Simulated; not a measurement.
The calculation used DFT PBE, scalar-relativistic, plane waves, PAW. All cells share a 420 eV cutoff and Γ-centred k meshes spaced at most about 0.3 Å⁻¹ (about 0.25 or finer for metals, 2π included). No spin polarisation.

Temperature and zero-point effects are left out.

Two forms of Be2Ag were relaxed alike.

A.

Space group P6/mmm (No. 191). a = 3.885 Å, b = 3.885 Å, c = 2.639 Å, α = 90.00°, β = 90.00°, γ = 120.00°
```
atom  site  symmetry       x       y       z
  Be    2d      -6m2  0.3333  0.6667  0.5000
  Ag    1a     6/mmm  0.0000  0.0000  0.0000
```

B.

Space group Fd-3m:1 (No. 227). a = 6.408 Å, b = 6.408 Å, c = 6.408 Å, α = 90.00°, β = 90.00°, γ = 90.00°
```csv
atom,site,symmetry,x,y,z
Be,16d,.-3m,0.3750,0.8750,0.1250
Ag,8a,-43m,0.2500,0.2500,0.2500
```

Question: Which form is favoured at zero pressure, and by what margin per atom?

Answer: B is lower, by 229 meV/atom. A has space group P6/mmm (No. 191), 11.5 Å³/atom and no gap on its mesh; B has the cubic Laves (C15) type, space group Fd-3m (No. 227), 11.0 Å³/atom and no gap. Counting all near atoms (those within 1.25 times the shortest distance at each site; a plus sign parts nearer from farther groups), A has Be 3+8, Ag 14 and B has Be 6+6, Ag 16. The denser one is the lower, and pressure would at first widen the difference. In A, around Be lie 3 Be at 2.24 Å, 6 Ag at 2.60 Å and 2 Be at 2.64 Å; Ag is surrounded by 12 Be at 2.60 Å and 2 Ag at 2.64 Å. In B, Be has 6 Be at 2.27 Å and 6 Ag at 2.66 Å; Ag is surrounded by 12 Be at 2.66 Å and 4 Ag at 2.77 Å. Origin: A, invented; B, reached from a cell as deposited in COD, among other starts.

Cells relaxed within their symmetry can be saddle points.
